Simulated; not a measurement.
Input and command of a plane-wave DFT calculation:

```yaml
crystal:
  lattice:
    - [7.6016913789, 0.0, 0.0]
    - [0.0, 5.3752075225, 0.0]
    - [0.0, 0.0, 23.7012685342]
  atoms:
    - { symbol: Zn, position: [0.25, 0.5, 0.3375346762] }
    - { symbol: Zn, position: [0.75, 0.5, 0.3375346762] }
    - { symbol: S, position: [0.5, 0.25, 0.3375346762] }
    - { symbol: S, position: [0.0, 0.25, 0.3375346762] }
    - { symbol: Zn, position: [0.5, 0.0, 0.4177170024] }
    - { symbol: Zn, position: [0.0, 0.0, 0.4177170024] }
    - { symbol: S, position: [0.75, 0.75, 0.4177170024] }
    - { symbol: S, position: [0.25, 0.75, 0.4177170024] }
    - { symbol: Zn, position: [0.755100575, 0.478794297, 0.4953377944] }
    - { symbol: Zn, position: [0.2398364554, 0.5147558032, 0.5026816333] }
    - { symbol: S, position: [0.0038704644, 0.2409880191, 0.4992463875] }
    - { symbol: S, position: [0.4945819878, 0.2538863743, 0.4993288562] }
    - { symbol: Zn, position: [0.01508231, 0.0165014099, 0.5848994929] }
    - { symbol: Zn, position: [0.4781728898, -0.0593104275, 0.5635825208] }
    - { symbol: S, position: [0.2407321435, 0.7296990496, 0.5877642353] }
    - { symbol: S, position: [0.7525983927, 0.7578505914, 0.5714886894] }
    - { symbol: Br, position: [0.9191749276, 0.2684766904, 0.6605842746] }
    - { symbol: H, position: [0.7648436914, 0.5826377592, 0.6143924993] }
basis:
  ecutwfc: 420
kpoints:
  mp_grid: { grid: [2, 3, 1] }
hamiltonian:
  xc: pbe
  dispersion: d3bj
scf:
  occupations: { method: gaussian, width: 0.05 }
output:
  forces: true
  eigenvalues: true
  write_density: true
  volumetric_format: npy
efield:
  axis: 3
  dipole_correction: true
  ramp_width: 0.04
```

```bash
dft run input.yaml --threads 4 --pin off --max-ram 10240MiB --backend cpu --events-out ev --progress --plain --runs-dir out
```

Processor: Arm Neoverse V1, 4 threads, on a host shared with other jobs.

How long does it run, and how much memory does it take?

About 17 s on 4 threads of Arm Neoverse V1, with other jobs on the host, peak memory 1.7 GiB. It solves 94 bands at 4 k points (the mesh reduced by the symmetry that the task leaves, which can be less than the crystal's) with about 18859 plane waves, in 8 SCF iterations.
